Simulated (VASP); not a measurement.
# Settings for AgI: self-consistent run

AgI, F-43m (no. 216), 2 atoms in the cell. LDA; PAW potentials I, Ag (LDA set). VASP 6.6.1.

Wanted: energy within 0.2 meV/atom; levels at the zone centre within 0.003 eV.

What the run is for: comparing ways to start.

Levels at the zone centre: counted from the valence top at that point.

POSCAR:
```
AgI
1.0
    0.0000000000      3.2365000000      3.2365000000
    3.2365000000      0.0000000000      3.2365000000
    3.2365000000      3.2365000000      0.0000000000
I Ag
1 1
Direct
    0.7500000000      0.7500000000      0.7500000000
    0.0000000000      0.0000000000      0.0000000000
```

## How the run starts

| How the run starts | Energy less reference (meV/atom) | Levels at the zone centre, largest deviation (eV) | Time (s) |
|---|---|---|---|
| from scratch: 12 SCF iterations | 0.00 | 0.0000 | 8.1 |
| orbitals of a nearby geometry (ISTART 1): 12 + 8 SCF iterations (time of both runs) | 0.00 | 0.0001 | 29 |
| orbitals and density of a nearby geometry: 12 + 10 SCF iterations (time of both runs) | 0.00 | 0.0001 | 31 |
| density of a nearby geometry (ICHARG 1): 12 + 14 SCF iterations (time of both runs) | 0.00 | 0.0001 | 35 |
| orbitals in the old basis (ISTART 2), symmetry off: 12 + 9 SCF iterations (time of both runs) | 0.34 | 0.0000 | 107 |

Chosen: from scratch: 12 SCF iterations; no other choice that stays within half of the tolerance saves 30 % of the time.

The chosen settings are those of the reference run.

Values of the reference run: Levels at the zone centre: 0, 0, 1.088 eV from the valence top at Gamma.

## The input

INCAR:
```
SYSTEM = AgI
GGA = CA
ISMEAR = 0
SIGMA = 0.03
LWAVE = .FALSE.
LCHARG = .FALSE.
ISIF = 2
PREC = Accurate
LASPH = .TRUE.
LREAL = .FALSE.
ALGO = Normal
EDIFF = 1E-6
NELM = 120
GGA_COMPAT = .FALSE.
ENCUT = 400
EFERMI = MIDGAP
```

KPOINTS:
```
k-points
0
Gamma
  7 7 7
```

Commands:
```
cat potpaw_LDA.64/I/POTCAR potpaw_LDA.64/Ag/POTCAR > POTCAR
mpirun -np 1 vasp_std > vasp.out
```

The chosen input took VASP 6.6.1 8.1 s on 1 core (AMD EPYC 7R13 (Zen 3)), a shared host.

## An input that fails: restart asked without its files

VASP's message: ERROR: charge density could not be read from file CHGCAR for ICHARG>10.

Changes against the starting input:
```
- NELM = 120
+ NELM = 60
+ ICHARG = 11
```
